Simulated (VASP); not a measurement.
Set up this calculation in VASP 6.6.1, as the native input.

```
Task                   : optical spectrum
Functional             : optPBE-vdW
Potentials or basis    : VASP PAW PBE potentials, release 64 (Hf_pv, H)
Cutoff                 : 520 eV
k mesh                 : 8 × 8 × 8
Occupations            : gaussian, width 0.1 eV
Spin                   : spin-orbit coupling, no magnetisation
Further INCAR settings : ALGO = Normal; EDIFF = 1e-06; NBANDS = 60
```

The structure of HfH2 lies in POSCAR:

```
HfH2
1.0
   -1.7390000000      1.7390000000      2.1805000000
    1.7390000000     -1.7390000000      2.1805000000
    1.7390000000      1.7390000000     -2.1805000000
Hf H
1 2
Cartesian
    0.0000000000      0.0000000000      0.0000000000
    1.7390000000      0.0000000000      1.0902500000
    0.0000000000      1.7390000000      1.0902500000
```

These files were run (other wordings do the same):

INCAR

```
PREC     = Accurate       # precision mode
ENCUT    = 520            # plane-wave cutoff, eV
EDIFF    = 1E-6           # SCF threshold, eV
ISMEAR   = 0              # smearing method
SIGMA    = 0.1            # smearing width, eV
LREAL    = F              # projectors in reciprocal space
LASPH    = T              # aspherical terms in the spheres
NELM     = 80             # most SCF steps
ALGO     = Normal         # electronic algorithm
ISIF     = 2              # what is computed and relaxed
LWAVE    = F              # write WAVECAR
LCHARG   = F              # write CHGCAR
LNONCOLLINEAR= T              # non-collinear magnetism
MAGMOM   = 0 0 0 0 0 0 0 0 0 # initial moments
LORBIT   = 11             # projections on sites
LSORBIT  = T              # spin-orbit coupling
GGA_COMPAT= F            
LMAXMIX  = 4              # l up to which the mixer works
GGA      = OR             # functional
LUSE_VDW = T            
AGGAC    = 0.0          
LOPTICS  = T              # frequency-dependent dielectric function
NBANDS   = 60             # bands
NEDOS    = 2000           # points of the DOS
CSHIFT   = 0.05
```

KPOINTS

```
Automatic mesh
0
Gamma
  8 8 8
```

Potentials or basis: VASP PAW PBE potentials, release 64 (Hf_pv, H).

Launch:

```bash
$ cat potpaw_PBE.64/Hf_pv/POTCAR potpaw_PBE.64/H/POTCAR > POTCAR
$ mpirun -np 1 vasp_ncl > vasp.out
```

It gave:

```json
{"Pressure": "0.0 GPa", "Valence electrons inside the program's atomic spheres": "Hf 8.46; H 0.61"}
```

Caveat: spectra need much finer meshes, so this one isn't converged; independent-particle spectra lack excitons; the PAW data sets were made with another functional, which shifts forces and pressure a little.

It took 86 s on 1 thread of Intel(R) Xeon(R) 6975P-C (Granite Rapids) (shared host), peak memory 0.45 GiB.
